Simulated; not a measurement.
Computed properties of Sr

```
Sr
1.0
    -3.70636    3.70636    2.02088
     3.70636   -3.70636    2.02088
     3.70636    3.70636   -2.02088
Sr
2
Cartesian
  0.0000 3.7064 1.0104
  0.0000 0.0000 0.0000
```

Atoms are numbered in the order listed.

Structure from Materials Project entry mp-10617 (possibly hypothetical), not relaxed further.

Computed with an electronic-structure code, DFT, r2SCAN, all-electron LAPW, scalar-relativistic.

Settings: a Γ-centred 12×12×12 k mesh, Fermi–Dirac smearing of 0.05 eV, basis error target 0.5 meV/atom, no spin polarisation.

* Band gap: none: bands cross the Fermi level, a metal
* Stress xx, yy, zz (compression positive): 0.08, 0.08, -0.10 GPa
* Density of states at the Fermi level (0.2 eV bin): 3.51 states/eV per cell
* Volume per atom: 55.52 Å³
* Pressure at this cell: 0.02 GPa

Timing: the run behind this (2 atoms in its input) needed 37 s (wall time) on one thread (processor not recorded). The program was a development build.
